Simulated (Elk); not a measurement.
An Elk run on LiBi with settings drawn from a wide range, so not all are converged; totals and levels move with the basis, and no second program has checked them. The calculation used DFT, PBE, all-electron APW+lo, Dirac cores, scalar-relativistic bands in Elk 11.2.3 with local patches. Elk's input is in atomic units.

Command: `OMP_NUM_THREADS=1 elk` The run took about 17 s on 1 thread of a shared machine.

```
tasks
  0
  110
  115
  10

xctype
  20

rgkmax
  6

gmaxvr
  12

lmaxapw
  9

lmaxo
  8

lmaxi
  2

nrmtscf
  2

nempty
  6

epspot
  1e-05

epsengy
  0.0001

maxscl
  100

swidth
  0.004

stype
  3

lradstp
  4

mixtype
  3

hmaxvr
  4

tforce
  .true.

sppath
  './'

avec
  6.43806531696 0.00000000000 0.00000000000
  0.00000000000 6.43806531696 0.00000000000
  0.00000000000 0.00000000000 8.37534235731

atoms
  2
  'Li.in'
  1
  0.500000000000 0.500000000000 0.500000000000   0.000 0.000 0.000
  'Bi.in'
  1
  0.000000000000 0.000000000000 0.000000000000   0.000 0.000 0.000

ngridk
  5 5 4

wplot
  120 100 1
  -0.55 0.3
```

Muffin-tin radii in the species files: Li 1.71, Bi 2.66 bohr.

The cell is the one relaxed in the Materials Project (mp-22902), not relaxed further here; entries there can be hypothetical. The listed cell was then made from it by scaling, straining or moving an atom.

No spin–orbit coupling, which matters for the heavy atoms here.

Q: What does the run give?

A: It converged; total energy -21589.0933 Ha, charge error 0.0014 e; sphere charges Li1 2.07, Bi2 80.84 e; gap none; 15 SCF iterations.
